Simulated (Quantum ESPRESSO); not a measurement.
# MnBr2 under changes of volume

One of the cells (26.075 Å³/atom); the others are scaled copies at fixed shape and fractional positions:

```xyz
3
Lattice="3.8200 0.0000 0.0000 -1.9100 3.3082 0.0000 0.0000 0.0000 6.1900" Properties=species:S:1:pos:R:3 pbc="T T T"
Br    1.9100    1.1027    4.6425
Br    0.0000    2.2055    1.5475
Mn    0.0000    0.0000    0.0000
```

* Program: Quantum ESPRESSO 7.5
* Functional: LDA
* Potentials or basis: GBRV 1.5 LDA
* Cutoff: 612 eV
* Density cutoff: 4898 eV
* k mesh: 8 × 8 × 5
* Occupations: fermi-dirac, width 0.05 eV
* Spin: collinear spin, ferromagnetic start
* Starting moments: [0.0, 0.0, 4.0] μB

```tsv
volume (Å³/atom)	energy over the lowest point (meV/atom)	pressure (GPa)	gap on the mesh (eV)
24.511	0.00	-0.9	0.86
25.032	4.29	-1.9	0.95
25.554	11.66	-2.8	1.03
26.075	21.80	-3.6	1.11
26.597	34.38	-4.3	1.18
27.118	?	?	?
27.640	65.73	-5.5	1.31
```

**Question.** What does the run at 27.118 Å³/atom give?

**Answer.** Energy over the lowest point 49.10 meV/atom; pressure -4.9 GPa; gap on the mesh 1.24 eV.

Worked out: A Birch-Murnaghan fit of order 3 (a polynomial in V^(-2/3)) to the other rows has its minimum at 24.14 Å³/atom, just outside them, with B0 = V·E''(V) = 54 GPa and B' = 4.6 at fixed shape and positions, which overstates the stiffness. It gives 49.09 meV/atom at 27.118 Å³/atom, against the run's 49.10, and -dE/dV = -4.8 GPa, against -4.9. A straight line through the other rows of the gap, of slope 3.74 eV per unit of ln V, gives 1.25 eV, against the run's 1.24.

Energies are extrapolated to zero smearing.

Caveats: an odd mesh through Γ misses points on the zone boundary, where band edges often lie. Spin-orbit coupling on Br is left out.

Cost: 7 timed runs behind this (LDA single point; inputs of 3 atoms) needed 29 to 33 s of wall time each (median 31 s), on 2 MPI ranks of Intel Xeon 6975P-C (Granite Rapids). Launch command: `OMP_NUM_THREADS=1 mpirun -n 2 pw.x -nk 2 -in pw.in > pw.out`. The hosts were shared with other jobs.
